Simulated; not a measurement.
## Relaxation of PtC

The calculation used DFT PBE, scalar-relativistic, plane waves, PAW. Run with 420 eV cutoff, 6×12×8 k-mesh, Gaussian smearing of 0.10 eV, no spin polarisation.

What was changed in GePt: Ge → C on all its sites, cell and atoms relaxed.

Spin–orbit coupling is left out, which can shift energies with elements as heavy as these.

Command:

```bash
dft run input.yaml --threads 2 --pin off --max-ram 5120MiB --backend cpu --events-out ev --progress --plain --runs-dir out
```

Input:

```yaml
crystal:
  lattice:
    - [7.3829784155, 0.0, 0.0]
    - [0.0, 3.13478417, 0.0]
    - [0.0, 0.0, 4.3273329968]
  atoms:
    - { symbol: C, position: [0.8301122932, 0.75, 0.4808684611] }
    - { symbol: C, position: [0.1698877068, 0.25, 0.5191315389] }
    - { symbol: C, position: [0.6698877068, 0.25, -0.0191315389] }
    - { symbol: C, position: [0.3301122932, 0.75, 1.0191315389] }
    - { symbol: Pt, position: [1.0930047661, 0.75, 0.2486985661] }
    - { symbol: Pt, position: [-0.0930047661, 0.25, 0.7513014339] }
    - { symbol: Pt, position: [0.4069952339, 0.25, 0.7486985661] }
    - { symbol: Pt, position: [0.5930047661, 0.75, 0.2513014339] }
basis:
  ecutwfc: 420
kpoints:
  mp_grid: { grid: [6, 12, 8] }
hamiltonian:
  xc: pbe
scf:
  occupations: { method: gaussian, width: 0.1 }
output:
  forces: true
  stress: true
  eigenvalues: true
relax:
  adjacent_minimum: "off"
  f_tol: 0.01
  max_steps: 60
  cell: { stress_tol: 0.1 }
```

F is the free energy. Steps run on the plane waves of an earlier cell, but the last one, and at times one on the way, on a freshly chosen basis, so a repeated geometry can differ a little in energy.

Steps:

```tsv
step	F − F(1) (eV)	largest force component (eV/Å)	V (Å³/atom)	P (GPa)
1	0.0000	0.104	12.519	0.23
2	-0.0056	0.038	12.506	0.12
3	-0.0061	0.014	12.530	-0.17
4	-0.0065	0.007	12.510	0.10
5	-0.0064	0.003	12.523	-0.04
6	-0.0066	0.003	12.523	-0.04
```

Relaxed structure:

```cif
data_structure
_symmetry_space_group_name_H-M 'P 1'
_symmetry_Int_Tables_number 1
_cell_length_a 7.3869
_cell_length_b 3.1077
_cell_length_c 4.3640
_cell_angle_alpha 90.000
_cell_angle_beta 90.000
_cell_angle_gamma 90.000
_cell_volume 100.18
loop_
_atom_site_label
_atom_site_type_symbol
_atom_site_fract_x
_atom_site_fract_y
_atom_site_fract_z
_atom_site_occupancy
C1 C 0.83122 0.75000 0.47879 1
C2 C 0.16878 0.25000 0.52121 1
C3 C 0.66878 0.25000 0.97879 1
C4 C 0.33122 0.75000 0.02121 1
Pt1 Pt 0.09367 0.75000 0.24658 1
Pt2 Pt 0.90633 0.25000 0.75342 1
Pt3 Pt 0.40633 0.25000 0.74658 1
Pt4 Pt 0.59367 0.75000 0.25342 1
```

Symmetry: Pnma, No. 62, orthorhombic system. The conventional cell has a = 7.387 Å, b = 3.108 Å, c = 4.364 Å, α = 90.00°, β = 90.00°, γ = 90.00°. Around C (site symmetry m) lie 4 Pt at 2.01 to 2.19 Å. Pt (site symmetry m) is surrounded by 4 C at 2.01 to 2.19 Å.

The run converged. The run took 2.4 min on 2 threads of Arm Neoverse V1, on a shared host, peak memory 0.75 GiB.